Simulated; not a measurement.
Ti3Ni:

```xyz
4
Lattice="3.9352 0.0000 0.0000 0.0000 3.9352 0.0000 0.0000 0.0000 3.9352" Properties=species:S:1:pos:R:3 pbc="T T T"
Ni    0.0000    0.0000    0.0000
Ti    1.9676    1.9676    0.0000
Ti    1.9676    0.0000    1.9676
Ti    0.0000    1.9676    1.9676
```

The cell comes from a database or a generator and needn't be the stable form of this composition.

Base run:

```yaml
Program: an electronic-structure code
Functional: r2SCAN
Potentials_or_basis: all-electron LAPW, scalar-relativistic
Cutoff: 222 eV (chosen from the basis error)
Basis_error_allowed: 0.002 eV/atom
k_mesh: 7 × 7 × 7
Occupations: fermi-dirac, width 0.05 eV
Spin: collinear spin, ferromagnetic start
Starting_moments: "[1.0, 1.0, 1.0, 1.0] μB"
```

Its results: pressure -0.8 GPa; net moment 1.48 μB per cell.

Question: The run is repeated on the same cell with these changes: functional from r2SCAN to LDA. What comes out?

Answer: Pressure -10.0 GPa; net moment 0.00 μB per cell.

Caveats: the starting moments weren't kept (some runs).

Wall-clock times with 4 atoms in the input: LDA band structure, 13 s; r2SCAN band structure, 26 s. They ran on 4 threads of Arm Neoverse V1. This isn't a like-for-like benchmark. The hosts were shared, and the program was a development build.
